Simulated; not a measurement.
Here is a calculation.

The input input.yaml:

```yaml
crystal:
  lattice:
    - [3.798949, 0.0, 0.0]
    - [0.0, 1.806697, 2.139481]
    - [0.0, -1.806697, 2.139481]
  atoms:
    - { symbol: Ti, position: [0.0, 0.044836, 0.044836] }
    - { symbol: Si, position: [0.5, 0.556664, 0.556664] }
hamiltonian:
  xc: lda
  pseudopotentials: { kind: paw }
kpoints:
  mp_grid: { grid: [7, 10, 10] }
  band_path:
    path:
      - [[0.0, 0.0, 0.0], [0.0, 0.428276372, -0.428276372], [0.0, 0.0, -0.5], [-0.5, 0.0, -0.5], [-0.5, 0.428276372, -0.428276372], [-0.5, 0.0, 0.0], [0.0, 0.0, 0.0], [0.0, -0.5, -0.5], [0.0, -0.428276372, -0.571723628], [-0.5, -0.428276372, -0.571723628], [-0.5, -0.5, -0.5], [0.0, -0.5, -0.5]]
      - [[-0.5, 0.0, 0.0], [-0.5, -0.5, -0.5]]
    npoints: 14
scf:
  occupations: { method: fermi_dirac, width: 0.05 }
  n_extra_bands: 6
output:
  forces: true
  stress: true
  eigenvalues: true
  fatbands: false
```

Potentials or basis: built-in PAW.

The run is started by

```console
$ dft run input.yaml --threads 2 --pin off --max-ram 5632MiB --backend cpu --events-out ev --progress --plain --runs-dir out
```

**Question.** Predict the band gap on the k mesh.

**Answer.** None (metal or under the smearing width).

**Question.** What does it give for the largest force?

**Answer.** 0.033 eV/Å.

Levels at the corners of the path, in eV from the Fermi level:
```csv
point,band 6,band 7,band 8,band 9,band 10,band 11
Γ,-2.31,-1.49,-1.02,1.65,2.35,2.80
X,-3.54,-2.77,-0.74,-0.64,-0.02,3.42
S,-6.16,-2.75,-0.83,1.70,2.30,4.26
R,-4.60,-2.46,-1.65,1.43,1.80,1.85
A,-4.55,-3.56,-1.88,1.95,2.09,2.68
Z,-6.33,-0.73,0.58,0.62,1.73,2.89
Γ,-2.31,-1.49,-1.02,1.65,2.35,2.80
Y,-3.69,-1.26,-1.22,-0.82,-0.22,2.89
X1,-3.54,-2.77,-0.74,-0.64,-0.02,3.42
A1,-4.55,-3.56,-1.88,1.95,2.09,2.68
T,-3.72,-3.19,-3.18,2.13,2.59,2.90
Y,-3.69,-1.26,-1.22,-0.82,-0.22,2.89
Z,-6.33,-0.73,0.58,0.62,1.73,2.89
T,-3.72,-3.19,-3.18,2.13,2.59,2.90
```

Caveat: the PAW data sets come from PBE, with cores solved anew for the run's functional, which leaves a small shift of forces and pressure.

Time and hardware: the LDA band structure behind this (2 atoms in its input) took 5.1 s of wall time on 2 threads of Arm Neoverse V1, with a peak memory of 0.34 GiB. The host was shared, and the program was a development build.
